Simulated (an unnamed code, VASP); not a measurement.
**TiPt: VASP beside the unnamed code**

```xyz
2
Lattice="3.1806 0.0000 0.0000 0.0000 3.1806 0.0000 0.0000 0.0000 3.1806" Properties=species:S:1:pos:R:3 pbc="T T T"
Ti    1.5903    1.5903    1.5903
Pt    0.0000    0.0000    0.0000
```

Alike in both runs: functional PBE; k mesh 10 × 10 × 10; occupations fermi-dirac, width 0.05 eV; no spin polarisation.

The unnamed code relaxed the structure, and its values are those at the end. VASP's run is a single point on that final structure, the one shown.

```csv
,VASP,unnamed code
version,VASP 6.6.1,unnamed code
potentials or method,"VASP PAW PBE potentials, release 64 (Ti_sv, Pt)","PAW with the unnamed code's default frozen-core files, scalar-relativistic"
plane-wave cutoff (eV),520,420
valence electrons in the cell,22,30
```

The unnamed code gave:

* pressure (GPa): 0.0

What did VASP give for the same quantities?

Pressure (GPa): -0.2.

The functional is the same, so the differences come from potentials, cutoffs and numerics. The two sets of potentials don't hold the same shells in valence. The unnamed code warned: «gradients_without_spin_orbit».

Spin-orbit coupling is left out, which matters for the levels of Pt.

Cost of the runs:

- unnamed code: 6.6 s of wall time on 1 thread of an Intel Xeon 6975P-C (Granite Rapids), started by `dft run input.yaml --threads 1 --pin off --max-ram 2048MiB --backend cpu --events-out ev --progress --plain --runs-dir out`.

Each time is that of a single run on a host shared with other jobs, which can slow it. The unnamed code's time covers its whole relaxation, of 5 steps. The unnamed code was a development build.
